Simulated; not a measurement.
The system is AlAs.

```xyz
2
Lattice="0.0000 2.6485 2.6485 2.6485 0.0000 2.6485 2.6485 2.6485 0.0000" Properties=species:S:1:pos:R:3 pbc="T T T"
As    0.0000    0.0000    0.0000
Al    2.6485    2.6485    2.6485
```

Measurements of this composition are mostly on another form, of space group No. 216.

| Item | Value |
| --- | --- |
| Program | unnamed code |
| Task | relaxation of cell and atoms |
| Functional | BLYP |
| Dispersion | D3(BJ) |
| Potentials or basis | built-in PAW |
| Cutoff | 420 eV (not typed: the program's choice for these potentials) |
| k mesh | 9 × 9 × 9 |
| Occupations | fermi-dirac, width 0.05 eV |
| Spin | no spin polarisation |

At the start: volume 18.58 Å³/atom.

Task: Where does the relaxation end?

Result: It ends after 4 steps and the volume is 17.83 Å³/atom (-4.0 %); space group Fm-3m (No. 225, to 0.05 Å).

The path:
```
step  energy change (eV)  largest force (eV/Å)  volume (Å³)
   1              0.0000                0.0000        37.15
   2             -0.0161                0.0000        35.55
   3             -0.0162                0.0000        35.66
   4             -0.0158                0.0000        35.66
```

Final structure:
```xyz
2
Lattice="0.0000 2.6125 2.6125 2.6125 0.0000 2.6125 2.6125 2.6125 0.0000" Properties=species:S:1:pos:R:3 pbc="T T T"
As    0.0000    0.0000    0.0000
Al    2.6125    2.6125    2.6125
```

Caveat: the plane-wave basis is chosen anew once the cell has moved, so the energies of steps on either side of that aren't comparable; pairwise dispersion overbinds metals, which lowers pressure and volume; the PAW data sets come from PBE, with cores solved anew for the run's functional, which leaves a small shift of forces and pressure.

Run time: the BLYP+D3(BJ) cell relaxation behind this (2 atoms in its input) needed 3.8 s (wall time) on 2 threads of Arm Neoverse V1, with a peak memory of 0.26 GiB. Launch command: `dft run input.yaml --threads 2 --pin off --max-ram 5632MiB --backend cpu --events-out ev --progress --plain --runs-dir out`. The host was shared, and the program was a development build.
